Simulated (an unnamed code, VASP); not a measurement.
## CsH: VASP beside the unnamed code

```
CELL_PARAMETERS angstrom
0.00000 3.21667 3.21667
3.21667 0.00000 3.21667
3.21667 3.21667 0.00000
ATOMIC_POSITIONS crystal
Cs 0.00000 0.00000 0.00000
H 0.50000 0.50000 0.50000
```

Alike in both runs: functional PBE; k mesh 8 × 8 × 8; occupations gaussian, width 0.02 eV; no spin polarisation.

The unnamed code relaxed the structure, and its values are those at the end. VASP's run is a single point on that final structure, the one shown.

|  | VASP | unnamed code |
| --- | --- | --- |
| version | VASP 6.6.1 | unnamed code |
| potentials or method | VASP PAW PBE potentials, release 64 (Cs_sv, H) | scalar-relativistic, plane waves, PAW |
| plane-wave cutoff (eV) | 520 | 420 |
| valence electrons in the cell | 10 | 10 |

VASP gave:

| Quantity | Value |
| --- | --- |
| gap on the k mesh at the Fermi level (eV) | 2.34 |
| least direct gap on the mesh (eV) | 2.34 |
| pressure (GPa) | 0.0 |

Q: Estimate the unnamed code's values.

A: gap on the k mesh at the Fermi level (eV): 2.36; least direct gap on the mesh (eV): 2.36; pressure (GPa): 0.0.

Caveats: spin-orbit coupling is left out, which moves the levels of the heavy elements. A k mesh can miss the band edges. PBE gaps usually lie below the measured ones, often by a third to a half.

Run times:

- unnamed code: 7.1 s of wall time on 1 thread of an Intel Xeon Platinum 8488C (Sapphire Rapids), started by `dft run input.yaml --threads 1 --pin off --max-ram 2048MiB --backend cpu --events-out ev --progress --plain --runs-dir out`.

Each run was timed once on a host shared with other jobs, which can slow it. The unnamed code's time covers its whole relaxation, of 4 steps. The unnamed code was a development build.
